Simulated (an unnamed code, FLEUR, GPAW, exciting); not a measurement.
# MgSi: programs and potentials compared

```
Si Mg
1.0
     5.33040   -1.48281    0.00000
     5.33040    1.48281    0.00000
    -1.65271    0.00000    4.48063
Si Mg
2 2
Cartesian
  3.4431 0.0000 0.7096
  5.5650 0.0000 3.7710
  0.6088 0.0000 1.4071
  8.3993 0.0000 3.0735
```

The cell comes from a database or a generator and needn't be the stable form of this composition.

Alike in all runs: task single point; functional PBEsol; k mesh 9 × 9 × 6; occupations fermi-dirac, width 0.05 eV; no spin polarisation; no spin-orbit coupling. Pressure is positive in compression and, in plane waves, holds the error of the finite cutoff.

```tsv
program and potentials	plane-wave cutoff (eV)	notes	pressure (GPa)	largest force (eV/Å)
exciting, all-electron LAPW+lo, shipped species files, valence relativity iora*	-	-	-	0.160
FLEUR, all-electron, FLAPW	-	-	-	0.177
GPAW, PAW data sets generated for this functional	800	-	?	?
unnamed code, all-electron LAPW, scalar-relativistic	-	-	-0.97	0.177
```

Task: Estimate from the other rows what the run with GPAW, PAW data sets generated for this functional gave.

Result: Pressure -0.86 GPa; largest force 0.160 eV/Å. The other rows, which needn't bracket it: pressure -0.97; largest force 0.160 to 0.177.

The unnamed code was a development build.
